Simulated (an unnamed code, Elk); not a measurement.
Density of states of SnIr

```xyz
4
Lattice="3.9800 0.0000 0.0000 -1.9900 3.4468 0.0000 0.0000 0.0000 5.6300" Properties=species:S:1:pos:R:3 pbc="T T T"
Sn    0.0000    2.2979    1.4075
Sn    1.9900    1.1489    4.2225
Ir    0.0000    0.0000    0.0000
Ir    0.0000    0.0000    2.8150
```

The cell comes from COD entry 1538816, which wasn't checked; take it as a given geometry. It differs from other determinations.

Spin–orbit coupling is left out, though it moves levels of the heavy atoms by tenths of an eV or more.

Theory: DFT, PBE, all-electron APW+lo, Dirac cores, scalar-relativistic bands (Elk 11.2.3 with local patches).

Settings: a Γ-centred 10×10×6 k mesh, Fermi–Dirac smearing of 0.0816 eV, R·Kmax = 8 on the mean sphere radius, lmax = 10, no spin polarisation; the unnamed code's LAPW agrees with Elk's plain run of this crystal in finding no gap (where the two part, Elk's levels and gaps are left out).

States per eV and cell, averaged over 0.4 eV, from -11.3 to 6.6 eV, with energies (bin centres) from the Fermi level; empty bins are left out. The partial columns, the largest 5 alone, are parts inside the muffin-tin spheres by angular momentum, or the part between the spheres (interstitial), summed over atoms of an element.

```
E (eV)  total  Ir d  interstitial  Sn p  Sn s  Ir s
 -11.2   0.02  0.00          0.01  0.00  0.00  0.00
 -10.8   0.15  0.00          0.08  0.00  0.04  0.03
 -10.4   0.32  0.00          0.17  0.00  0.09  0.05
 -10.1   0.45  0.00          0.23  0.01  0.13  0.07
  -9.7   0.56  0.01          0.29  0.01  0.17  0.08
  -9.3   0.70  0.01          0.36  0.01  0.21  0.09
  -8.9   0.89  0.03          0.44  0.02  0.27  0.10
  -8.5   1.25  0.08          0.59  0.02  0.40  0.11
  -8.1   1.63  0.15          0.74  0.02  0.56  0.10
  -7.7   2.70  0.35          1.15  0.01  1.02  0.06
  -7.4   1.45  0.22          0.60  0.01  0.55  0.02
  -7.0   0.22  0.03          0.09  0.00  0.08  0.00
  -6.6   0.04  0.00          0.02  0.00  0.02  0.00
  -6.2   0.18  0.04          0.08  0.02  0.01  0.03
  -5.8   0.72  0.18          0.32  0.07  0.03  0.11
  -5.4   1.14  0.26          0.53  0.12  0.05  0.15
  -5.0   2.03  0.51          0.95  0.24  0.06  0.21
  -4.7   3.10  1.04          1.37  0.35  0.06  0.19
  -4.3   3.76  1.79          1.37  0.34  0.04  0.12
  -3.9   4.50  2.44          1.46  0.36  0.02  0.10
  -3.5   4.17  2.29          1.33  0.33  0.02  0.09
  -3.1   3.55  2.07          1.04  0.27  0.02  0.04
  -2.7   4.91  2.84          1.45  0.33  0.03  0.06
  -2.3   4.79  2.77          1.39  0.29  0.04  0.07
  -2.0   5.42  3.52          1.36  0.21  0.03  0.07
  -1.6   6.48  4.59          1.37  0.17  0.02  0.11
  -1.2   4.58  3.36          0.88  0.10  0.02  0.10
  -0.8   3.83  2.91          0.66  0.08  0.02  0.06
  -0.4   2.77  1.90          0.56  0.11  0.04  0.05
   0.0   1.68  0.91          0.45  0.12  0.04  0.05
   0.4   1.47  0.69          0.45  0.14  0.03  0.04
   0.7   1.62  0.72          0.52  0.16  0.04  0.04
   1.1   1.51  0.65          0.48  0.16  0.05  0.03
   1.5   1.59  0.68          0.48  0.17  0.08  0.04
   1.9   1.61  0.69          0.48  0.18  0.09  0.05
   2.3   1.42  0.57          0.44  0.17  0.07  0.04
   2.7   1.21  0.41          0.42  0.17  0.06  0.03
   3.1   1.70  0.58          0.56  0.21  0.15  0.06
   3.4   1.65  0.57          0.53  0.19  0.17  0.07
   3.8   1.55  0.48          0.54  0.18  0.14  0.11
   4.2   2.11  0.55          0.79  0.27  0.16  0.16
   4.6   1.97  0.45          0.80  0.29  0.14  0.12
   5.0   1.93  0.40          0.82  0.29  0.13  0.12
   5.4   1.86  0.35          0.81  0.31  0.10  0.10
   5.8   1.65  0.30          0.74  0.30  0.07  0.08
   6.1   1.52  0.27          0.71  0.25  0.05  0.09
   6.5   2.44  0.38          1.25  0.31  0.07  0.18
```

(1) Which of the resolved shells contributes most within 0.3 eV of the Fermi level?

(2) Where is the centre of the filled Ir d states between -15 eV and the top of the filled states?

Answers

(1) Ir d, with 53 % of all states there; Sn p follows with 8 %.

(2) -2.48 eV from the Fermi level.

Wall times with 4 atoms in the input: unnamed code, 2.8 min, on one thread (processor not recorded). The unnamed code was a development build.
